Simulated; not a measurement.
ZnNi$_{3}$N (Pm-3m): electronic heat capacity and spin susceptibility from the density of states

These are results of an electronic-structure code, DFT PBE, scalar-relativistic, plane waves, PAW, not measurements.

Settings: cutoff 420 eV, Γ-centred mesh 10×10×10 on the computed 5-atom cell, Gaussian smearing of 0.10 eV; no spin polarisation.

Relaxed cell: Pm-3m, a = 3.765 Å, b = 3.765 Å, c = 3.765 Å, α = 90.00°, β = 90.00°, γ = 90.00°, 5 atoms in the primitive cell. Whether it is the stable form of this composition wasn't checked.

The density of states at the Fermi level is 2.687 states/eV in the cell of 5 atoms (1 formula unit; both spins, tetrahedra on a 15×15×15 mesh).

Question: What Sommerfeld coefficient and Pauli susceptibility does this give?

Answer: Per formula unit N(E_F) = 2.687 states/eV. γ = (π²/3) k_B² N(E_F) N_A = 2.357 mJ/(mol K²) per state/eV, so γ = 6.3 mJ/(mol K²), a mole of formula units. χ_P = μ_B² N(E_F) N_A = 3.23×10⁻⁵ emu/mol per state/eV gives 8.7×10⁻⁵ emu/mol. This is the bare band result: a measured γ of the same phase is as a rule larger by a factor 1 + λ from phonons and spin fluctuations, the spin part of χ is larger by the Stoner factor, and a measured χ also holds orbital and core terms. N(E_F) at one energy is sensitive to the mesh where the density of states has sharp peaks.

A ferromagnetic start lost its moments in a first run, so spin was left out; other magnetic orders weren't tried.

Cost: 1 run of about 1.2 core-minutes, on Arm Neoverse V1 (shared hosts).